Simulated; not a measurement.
MoS2:

```xyz
3
Lattice="1.5800 0.9122 6.1500 -1.5800 0.9122 6.1500 0.0000 -1.8244 6.1500" Properties=species:S:1:pos:R:3 pbc="T T T"
Mo    0.0000    0.0000    0.0000
S     0.0000    0.0000    7.6936
S     0.0000    0.0000    4.6125
```

Measurements of this composition are mostly on another form, of space group No. 194.

Base run:

| Property | Result |
| --- | --- |
| Program | unnamed code |
| Functional | LDA |
| Potentials or basis | all-electron LAPW, scalar-relativistic |
| Cutoff | 246 eV (chosen from the basis error) |
| Basis error allowed | 0.002 eV/atom |
| k mesh | 10 × 10 × 10 |
| Occupations | fermi-dirac, width 0.05 eV |
| Spin | no spin polarisation |

Its results: band gap on the k mesh 0.88 eV, indirect (least direct gap 1.96 eV); pressure -2.4 GPa; largest force 0.086 eV/Å.

After a change of settings the same cell gave: band gap on the k mesh 0.96 eV, indirect (least direct gap 1.96 eV); pressure 5.4 GPa; largest force 0.522 eV/Å. Which change was it?
A. functional from LDA to PBEsol
B. functional from LDA to PBE
C. functional from LDA to r2SCAN

B.

PBE binds less tightly than LDA, so the same cell stands under more pressure.

Wall times with 3 atoms in the input: LDA band structure, 50 s; PBEsol band structure, 51 s; PBE band structure, 51 s; r2SCAN band structure, 55 s. They ran on 2 threads of Arm Neoverse V2. Each time covers all that its run computed. The hosts were shared, and the program was a development build.
